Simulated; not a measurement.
# InP3: the relaxed cell by functional

The starting cell is an entry of the Crystallography Open Database (1983):

```
In P
1.0
     3.72450    2.15034    3.29500
    -3.72450    2.15034    3.29500
     0.00000   -4.30068    3.29500
In P
2 6
Direct
  0.27550 0.27550 0.27550
  0.72450 0.72450 0.72450
  0.79630 0.24140 0.79630
  0.79630 0.79630 0.24140
  0.24140 0.79630 0.79630
  0.20370 0.75860 0.20370
  0.75860 0.20370 0.20370
  0.20370 0.20370 0.75860
```

Atoms and cell were relaxed at zero pressure with plane-wave PAW DFT (one set of PAW datasets, made under PBE, for all functionals; 420 eV, r2SCAN 500 eV; 6×6×6 Γ-centred mesh, fermi-dirac occupations of width 0.100 eV; no spin polarisation, no spin-orbit coupling, no dispersion correction), keeping the symmetry (R-3m, No. 166).

Problem. Which functional gives the smallest cell, and how wide is the spread?

Solution. The relaxed conventional cells:

```csv
functional,a (Å),c (Å),volume (Å³/atom),formation energy (eV/atom)
LDA,7.379,9.735,19.13,-0.110
PBEsol,7.432,9.835,19.60,-0.105
PBE,7.524,10.187,20.81,-0.091
r2SCAN,7.485,10.102,20.43,-0.145
the entry,7.449,9.885,19.79,–
```

LDA gives the smallest volume and PBE the largest, 8.8 % more, the usual order, since LDA overbinds and PBE's gradient terms loosen the lattice. Against the entry's volume: LDA -3.4 %, PBEsol -1.0 %, PBE +5.1 %, r2SCAN +3.2 %; PBEsol comes nearest. The axis c stretches most from LDA to PBE (4.6 %), so it is the softest direction. The formation energies span 0.05 eV an atom, lowest under r2SCAN.

Caveats: each relaxation keeps the start's symmetry, so a distorted cell may lie lower; computed cells are at 0 K with fixed nuclei, while the entry holds thermal expansion, often some tenths of a per cent in volume and more in soft crystals; formation energies are at zero smearing against the elements' usual phases under the same functional, gases as free molecules, uncorrected.

Run times: 5 timed runs behind this (inputs of 8 atoms) took 32 to 73 s of wall time each (median 40 s), on 2 threads of Arm Neoverse V1. Launch command: `dft run input.yaml --threads 2 --pin off --max-ram 5632MiB --backend cpu --events-out ev --progress --plain --runs-dir out`. The hosts were shared with other jobs. The program was a development build.
